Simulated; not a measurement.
Structure relaxation of Rb3NbO8

Method: DFT PBE, scalar-relativistic, plane waves, PAW.

The start is a database structure of Rb3NbO8, space group I-42m (No. 121).

The final relaxation ran on this input, with the default PAW datasets:

```yaml
crystal:
  lattice:
    - [-3.5589055316, 3.5589055316, 3.983012859]
    - [3.5589055316, -3.5589055316, 3.983012859]
    - [3.5589055316, 3.5589055316, -3.983012859]
  atoms:
    - { symbol: Rb, position: [0.5, 0.5, 0.0] }
    - { symbol: Rb, position: [0.25, 0.75, 0.5] }
    - { symbol: Rb, position: [0.75, 0.25, 0.5] }
    - { symbol: Nb, position: [0.0, 0.0, 0.0] }
    - { symbol: O, position: [0.95066653, 0.67625206, 0.0] }
    - { symbol: O, position: [0.32374794, 0.32374794, 0.27441447] }
    - { symbol: O, position: [0.04933347, 0.04933347, 0.72558553] }
    - { symbol: O, position: [0.67625206, 0.95066653, 0.0] }
    - { symbol: O, position: [0.77340081, 0.18611482, 0.0] }
    - { symbol: O, position: [0.81388518, 0.81388518, 0.58728599] }
    - { symbol: O, position: [0.22659919, 0.22659919, 0.41271401] }
    - { symbol: O, position: [0.18611482, 0.77340081, 0.0] }
basis:
  ecutwfc: 420
kpoints:
  mp_grid: { grid: [6, 6, 6] }
hamiltonian:
  xc: pbe
scf:
  occupations: { method: gaussian, width: 0.02 }
output:
  forces: true
  stress: true
  eigenvalues: true
relax:
  adjacent_minimum: "off"
  f_tol: 0.01
  max_steps: 80
  cell: { stress_tol: 0.05 }
```

Launched as:

```bash
dft run input.yaml --threads 1 --pin off --max-ram 2560MiB --backend cpu --events-out ev --progress --plain --runs-dir out
```

It took 4.3 min on 1 thread of Arm Neoverse V2, on a shared host, peak memory 0.57 GiB.

The program printed at the end:

```
SCF converged after 7 iterations
Free energy (F): -18890.806520 eV
Harris-Foulkes:  -18890.806520 eV  (|F-HF|=1.16e-10)
Internal energy: -18890.806520 eV  (E = F + TS)
E sigma→0 (E₀):  -18890.806520 eV
Fermi energy:    6.240726 eV
--- Per-component energies (eV) ---
  E_band       = -611.128142
  E_kinetic    = 2361.198473
  E_local      = -7046.502103  (includes V_loc(G=0)·N_el)
  E_nonlocal   = 1018.996439
  E_hartree    = 2462.617632
  E_xc         = -1156.963699
  E_vxc        = -1375.509061  (∫ρ·V_xc dr)
  E_paw        = -12184.053130  (= ΣΔE_a)
  E_vpaw       = -494.566197  (= ΣTr[D̂ρ^β])
  E_aug_tail   = 0.019085  (compensation charges beyond the density's cutoff)
  E_ewald      = -4346.119217
  E_smearing   =  0.000000  (= −TS)
  E_closure    = 0.000000  (closes the sum)
  Σ components = -18890.806520   (vs F -18890.806520, Δ=0.00e0)
--- Forces (eV/Å), atoms counted from 1 ---
  atom   1  Rb     0.00000000     0.00000000     0.00000000
  atom   2  Rb     0.00000000     0.00000000     0.00000000
  atom   3  Rb     0.00000000     0.00000000     0.00000000
  atom   4  Nb     0.00000000     0.00000000     0.00000000
  atom   5  O     -0.00176398     0.00176398    -0.00205280
  atom   6  O      0.00176398     0.00176398     0.00205280
  atom   7  O     -0.00176398    -0.00176398     0.00205280
  atom   8  O      0.00176398    -0.00176398    -0.00205280
  atom   9  O     -0.00045922     0.00045922     0.00112300
  atom  10  O      0.00045922     0.00045922    -0.00112300
  atom  11  O     -0.00045922    -0.00045922    -0.00112300
  atom  12  O      0.00045922    -0.00045922     0.00112300
  max |Σ_I F_I| component: 1.56e-17 eV/Å
--- Stress (GPa, compression-positive) ---
        0.021375       0.000000       0.000000
        0.000000       0.021375       0.000000
        0.000000       0.000000       0.034755
  P = ⅓ Tr σ = 0.0258 GPa (0.258 kbar)
--- Relaxed structure (7 steps of the walk, 7 accepted, 2 SCFs on fresh bases) ---
  F+E_penalty+E_count = -18890.80651966 eV   max|allowed force component| = 2.053e-3 eV/Å   (the final SCF, on the basis selected at the relaxed cell)
  cell:  # Å, volume = 213.3464 Å³
    - [-3.591049, 3.591049, 4.136020]
    - [3.591049, -3.591049, 4.136020]
    - [3.591049, 3.591049, -4.136020]
  atoms:
    - { symbol: Rb, position: [0.5, 0.5, 0.000000] }
    - { symbol: Rb, position: [0.250000, 0.75, 0.5] }
    - { symbol: Rb, position: [0.75, 0.250000, 0.5] }
    - { symbol: Nb, position: [0.000000, 0.000000, 0.000000] }
    - { symbol: O, position: [0.954326, 0.685533, 0.0] }
    - { symbol: O, position: [0.314467, 0.314467, 0.268793] }
    - { symbol: O, position: [0.045674, 0.045674, 0.731207] }
    - { symbol: O, position: [0.685533, 0.954326, 0.0] }
    - { symbol: O, position: [0.776035, 0.182959, 0.0] }
    - { symbol: O, position: [0.817041, 0.817041, 0.593077] }
    - { symbol: O, position: [0.223965, 0.223965, 0.406923] }
    - { symbol: O, position: [0.182959, 0.776035, 0.0] }
```

Total energies depend on the potentials used, so only differences within one code and one set of settings carry meaning.

The result has space group I-42m (No. 121). Rb on Wyckoff site b (1 atom of the primitive cell) is coordinated by 8 O at 2.98–3.02 Å; around Rb on Wyckoff site d (2 atoms of the primitive cell) lie 4 O at 2.86 Å, 4 O at 3.21 Å and 4 O at 3.42 Å; around Nb lie 8 O at 2.02–2.07 Å; around O on Wyckoff site i (4 atoms of the primitive cell) lie 1 O at 1.49 Å.

Against the elements it lies at -1.394 eV/atom. Formation energies are uncorrected and refer to the elements' standard structures at the same level (O₂ as a molecule).

A structure relaxed within its symmetry needn't be a true minimum.